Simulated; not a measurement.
Relaxing SiB15N16

The calculation used DFT LDA, scalar-relativistic, plane waves, PAW. Settings: 420 eV cutoff, 2×2×2 k-mesh, shifted by half a step, Gaussian smearing of 0.01 eV, collinear spin.

What was changed: Si on a B site (Wyckoff letter a), charge +0, atoms relaxed at the host's cell.

The starting moments weren't kept.

In a supercell of 32 atoms the defect feels its periodic images, and the cell reads as a metal on the mesh, so a level in the gap can't be told from a carrier in the bands.

Command:

```bash
dft run input.yaml --threads 4 --pin off --max-ram 8192MiB --backend cpu --events-out ev --progress --plain --runs-dir out
```

Input:

```yaml
crystal:
  lattice:
    - [3.5805494026, 3.5805494026, 3.5805494026]
    - [3.5805494026, -3.5805494026, -3.5805494026]
    - [-3.5805494026, 3.5805494026, -3.5805494026]
  atoms:
    - { symbol: Si, position: [0.76048058, 0.0167172458, 0.2656406781], spin: 0.2 }
    - { symbol: B, position: [0.0, 0.0, 0.0] }
    - { symbol: B, position: [0.75, 0.75, 0.5] }
    - { symbol: B, position: [0.25, 0.0, 0.75] }
    - { symbol: B, position: [0.0, 0.75, 0.25] }
    - { symbol: B, position: [0.5, 0.0, 0.5] }
    - { symbol: B, position: [0.25, 0.75, 0.0] }
    - { symbol: B, position: [0.75, 0.5, 0.75] }
    - { symbol: B, position: [0.0, 0.5, 0.5] }
    - { symbol: B, position: [0.5, 0.75, 0.75] }
    - { symbol: B, position: [0.75, 0.25, 0.0] }
    - { symbol: B, position: [0.25, 0.5, 0.25] }
    - { symbol: B, position: [0.5, 0.5, 0.0] }
    - { symbol: B, position: [0.0, 0.25, 0.75] }
    - { symbol: B, position: [0.25, 0.25, 0.5] }
    - { symbol: B, position: [0.5, 0.25, 0.25] }
    - { symbol: "N", position: [0.727699485, 0.7304469627, 0.2526086505], spin: 0.2 }
    - { symbol: "N", position: [0.0, 0.75, 0.0] }
    - { symbol: "N", position: [0.75, 0.5, 0.5] }
    - { symbol: "N", position: [0.25, 0.75, 0.75] }
    - { symbol: "N", position: [0.0, 0.5, 0.25] }
    - { symbol: "N", position: [0.5, 0.75, 0.5] }
    - { symbol: "N", position: [0.25, 0.5, 0.0] }
    - { symbol: "N", position: [0.75, 0.25, 0.75] }
    - { symbol: "N", position: [-0.0018535705, 0.2419759793, 0.499114817], spin: 0.2 }
    - { symbol: "N", position: [0.5, 0.5, 0.75] }
    - { symbol: "N", position: [0.7622610939, 0.0187179644, 0.0016630867], spin: 0.2 }
    - { symbol: "N", position: [0.25, 0.25, 0.25] }
    - { symbol: "N", position: [0.5, 0.25, 0.0] }
    - { symbol: "N", position: [0.0, 0.0, 0.75] }
    - { symbol: "N", position: [0.25, 0.0, 0.5] }
    - { symbol: "N", position: [0.4836462864, -0.0049422819, 0.2465605319], spin: 0.2 }
  host:
    lattice:
      - [0.0, 1.7902747013, 1.7902747013]
      - [1.7902747013, 0.0, 1.7902747013]
      - [1.7902747013, 1.7902747013, 0.0]
    atoms:
      - { symbol: B, position: [0.0, 0.0, 0.0] }
      - { symbol: "N", position: [0.75, 0.75, 0.75] }
basis:
  ecutwfc: 420
  xc_grid: 2
kpoints:
  mp_grid: { grid: [2, 2, 2], shift: [0.5, 0.5, 0.5] }
hamiltonian:
  xc: lda
scf:
  occupations: { method: gaussian, width: 0.01 }
output:
  forces: true
  stress: false
  eigenvalues: true
  populations: true
  charged_corrections:
    defect_position: [0.75, 0.0, 0.25]
    epsilon: [[6.739, 0.0, 0.0], [0.0, 6.739, 0.0], [0.0, 0.0, 6.739]]
magnetization:
  spin_polarized: true
relax:
  adjacent_minimum: "off"
  f_tol: 0.025
  max_steps: 45
```

F is the free energy.

Steps:

```tsv
step	F − F(1) (eV)	largest force component (eV/Å)
1	0.0000	8.867
2	-1.6408	4.299
3	-2.2981	0.121
4	-2.2995	0.003
5	-2.2995	0.003
```

Relaxed structure:

```cif
data_structure
_symmetry_space_group_name_H-M 'P 1'
_symmetry_Int_Tables_number 1
_cell_length_a 6.2017
_cell_length_b 6.2017
_cell_length_c 6.2017
_cell_angle_alpha 109.471
_cell_angle_beta 109.471
_cell_angle_gamma 109.471
_cell_volume 183.62
loop_
_atom_site_label
_atom_site_type_symbol
_atom_site_fract_x
_atom_site_fract_y
_atom_site_fract_z
_atom_site_occupancy
Si1 Si 0.74944 0.00010 0.25049 1
B1 B 0.00340 0.00009 0.99683 1
B2 B 0.74945 0.74643 0.50443 1
B3 B 0.24945 0.00009 0.75049 1
B4 B 0.00339 0.74642 0.25048 1
B5 B 0.49578 0.00009 0.50444 1
B6 B 0.24183 0.74614 0.99653 1
B7 B 0.74945 0.50009 0.75049 1
B8 B 0.00311 0.50770 0.50415 1
B9 B 0.49549 0.74614 0.74288 1
B10 B 0.74945 0.25404 0.99683 1
B11 B 0.24945 0.50009 0.25049 1
B12 B 0.49550 0.49248 0.99653 1
B13 B 0.00311 0.25375 0.75810 1
B14 B 0.25705 0.25375 0.50415 1
B15 B 0.49578 0.25404 0.25048 1
N1 N 0.74945 0.72949 0.25048 1
N2 N 0.99659 0.74838 0.99878 1
N3 N 0.74945 0.49894 0.50220 1
N4 N 0.25060 0.75295 0.75164 1
N5 N 0.00115 0.49893 0.25049 1
N6 N 0.49774 0.74839 0.49763 1
N7 N 0.25060 0.50125 0.00335 1
N8 N 0.74944 0.25180 0.74933 1
N9 N 0.02005 0.27070 0.52110 1
N10 N 0.50231 0.50125 0.75164 1
N11 N 0.74944 0.00009 0.97988 1
N12 N 0.24829 0.25180 0.25049 1
N13 N 0.49774 0.24723 0.99878 1
N14 N 0.00115 0.00009 0.74933 1
N15 N 0.24829 0.00009 0.50219 1
N16 N 0.47883 0.00009 0.25049 1
```

The run converged. The run took 58 s on 4 threads of Intel(R) Xeon(R) Processor @ 2.50GHz (Skylake/Cascade Lake), with other jobs on the host, peak memory 0.69 GiB.